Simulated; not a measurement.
# 91Zr NMR of the central transition in ZrO2

Cell: a COD entry, its atoms then relaxed with PBE in this cell.

Space group P2_1/c (No. 14); a = 5.1462, b = 5.2082, c = 5.3155 Å, β = 99.25°.

| site | Wyckoff | site symmetry | x | y | z |
| --- | --- | --- | --- | --- | --- |
| Zr | 4e | 1 | 0.2767 | 0.0422 | 0.2097 |
| O5 | 4e | 1 | 0.0708 | 0.3369 | 0.3407 |
| O9 | 4e | 1 | 0.4480 | 0.7578 | 0.4793 |

One atom of each set is listed.

The numbers come from a DFT calculation (PBE, plane waves and PAW (field gradients read without the response of the frozen cores, which leaves them typically 4 to 6 % off), scalar-relativistic, 420 eV cutoff, Γ-centred 5×5×5 k-points, Fermi–Dirac smearing 0.02 eV).

91Zr has I = 5/2 and Q = -176.0 mb (Pyykkö 2018); at 16.4 T its Larmor frequency is ν₀ = 65.2 MHz. Only the quadrupole interaction is simulated: positions count from each site's isotropic chemical shift, and shift anisotropy, dipolar and J coupling are left out.

(1) Simulate the second-order pattern (static powder, Gaussian broadening 10 kHz) of site Zr (7 O at 2.05–2.25 Å).

Results:

(1) The calculation gives C_Q = -23.3 MHz and η = 0.11, so ν_Q = 3.49 MHz and the centre of gravity lies at -769 ppm (-50.2 kHz).

```json
{"offset (kHz)": "-201.1", "height": "0"}
{"offset (kHz)": "-187.3", "height": "22"}
{"offset (kHz)": "-173.5", "height": "64"}
{"offset (kHz)": "-159.7", "height": "81"}
{"offset (kHz)": "-145.9", "height": "100"}
{"offset (kHz)": "-132.0", "height": "71"}
{"offset (kHz)": "-118.2", "height": "58"}
{"offset (kHz)": "-104.4", "height": "52"}
{"offset (kHz)": "-90.6", "height": "48"}
{"offset (kHz)": "-76.8", "height": "45"}
{"offset (kHz)": "-62.9", "height": "44"}
{"offset (kHz)": "-49.1", "height": "42"}
{"offset (kHz)": "-35.3", "height": "42"}
{"offset (kHz)": "-21.5", "height": "41"}
{"offset (kHz)": "-7.6", "height": "41"}
{"offset (kHz)": "6.2", "height": "34"}
{"offset (kHz)": "20.0", "height": "34"}
{"offset (kHz)": "33.8", "height": "37"}
{"offset (kHz)": "47.6", "height": "41"}
{"offset (kHz)": "61.5", "height": "49"}
{"offset (kHz)": "75.3", "height": "69"}
{"offset (kHz)": "89.1", "height": "92"}
{"offset (kHz)": "102.9", "height": "25"}
{"offset (kHz)": "116.8", "height": "0"}
```

At this cell the principal stresses reach 6 GPa in size with PBE, which can matter for small gradients. Without spin–orbit coupling (the program notes it for Zr) the gradients can shift by some per cent, and by up to a factor of two, as the program warns.

Cost: the run behind this (12 atoms in its input) took 57 s of wall time on one thread of Intel Xeon Platinum 8488C (Sapphire Rapids), with a peak memory of 0.63 GiB. Launch command: `dft run input.yaml --threads 1 --pin off --max-ram 3072MiB --backend cpu --events-out ev --progress --plain --runs-dir out`. The host was shared, and the program was a development build.
